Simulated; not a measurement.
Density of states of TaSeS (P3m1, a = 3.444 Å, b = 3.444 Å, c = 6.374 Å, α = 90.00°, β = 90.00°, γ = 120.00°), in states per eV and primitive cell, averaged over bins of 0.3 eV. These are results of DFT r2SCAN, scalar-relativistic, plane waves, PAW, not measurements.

Settings: cutoff 500 eV, Γ-centred mesh 12×12×8 on the computed 3-atom cell, Gaussian smearing of 0.10 eV; no spin polarisation.

The cell is relaxed at this level. The states (both spins) are summed by tetrahedra on a 18×18×12 mesh at the self-consistent density. Energies are bin centres; the table starts no lower than −8 eV and ends at 6 eV, or lower where the solved bands end.

It is a metal at this level.

```tsv
E − E_F (eV)	total	Ta 5d	S 3p	Se 4p	Ta 6s
-6.90	0.48	0.12	0.15	0.13	0.06
-6.60	1.05	0.24	0.35	0.28	0.12
-6.30	1.40	0.31	0.50	0.36	0.15
-6.00	2.04	0.45	0.79	0.48	0.19
-5.70	1.53	0.36	0.61	0.35	0.10
-5.40	3.43	0.68	1.24	1.30	0.07
-5.10	2.68	0.57	1.10	0.79	0.08
-4.80	1.34	0.38	0.46	0.42	0.03
-4.50	3.32	0.94	1.34	0.83	0.05
-4.20	4.38	1.35	1.72	1.11	0.02
-3.90	4.34	1.44	1.73	0.99	0.01
-3.60	1.35	0.31	0.41	0.53	0.02
-3.30	2.04	0.29	0.64	0.99	0.02
-3.00	2.46	0.34	0.75	1.22	0.02
-2.70	2.35	0.30	0.74	1.18	0.01
-2.40	2.09	0.29	0.63	1.07	0.01
-2.10	1.93	0.31	0.55	1.00	0.01
-1.80	0.94	0.18	0.27	0.46	0.00
-1.50	0.42	0.11	0.10	0.19	0.00
-1.20	0.30	0.10	0.07	0.12	0.00
-0.90	0.68	0.39	0.13	0.13	0.01
-0.60	0.92	0.61	0.15	0.11	0.01
-0.30	1.10	0.75	0.16	0.14	0.01
0.00	1.72	1.24	0.21	0.19	0.01
0.30	1.57	1.15	0.17	0.19	0.01
0.60	0.87	0.59	0.11	0.14	0.00
0.90	1.56	0.99	0.22	0.28	0.01
1.20	1.70	1.11	0.22	0.30	0.01
1.50	1.83	1.26	0.20	0.29	0.01
1.80	1.93	1.44	0.17	0.25	0.02
2.10	2.33	1.93	0.12	0.20	0.03
2.40	2.14	1.72	0.10	0.17	0.10
2.70	1.81	1.51	0.06	0.09	0.12
3.00	0.00	0.00	0.00	0.00	0.00
3.30	1.30	0.71	0.24	0.17	0.00
3.60	2.87	1.48	0.53	0.43	0.02
3.90	2.82	1.39	0.56	0.53	0.02
4.20	1.89	0.87	0.34	0.33	0.06
4.50	1.67	0.68	0.24	0.25	0.10
4.80	1.35	0.52	0.17	0.18	0.07
5.10	1.22	0.47	0.15	0.17	0.06
5.40	0.58	0.13	0.05	0.06	0.12
5.70	0.84	0.08	0.06	0.06	0.20
```

The columns after the total are the main Löwdin projections on the occupied valence shells of the potentials; 3 others are left out. The rest of the total lies in those, in shells that are empty in the free atom, which aren't projected, and between the atoms.

Spin-orbit coupling is left out, which matters for the bands of heavy elements. The cell holds layers, and r2SCAN describes their binding at middle range but leaves out its long-range dispersion part. Spin polarisation was left out, and a magnetic state may lie lower.

Whether TaSeS exists in this form wasn't checked.

Cost: 1 run of about 3.1 core-minutes, on Arm Neoverse V2 (shared hosts).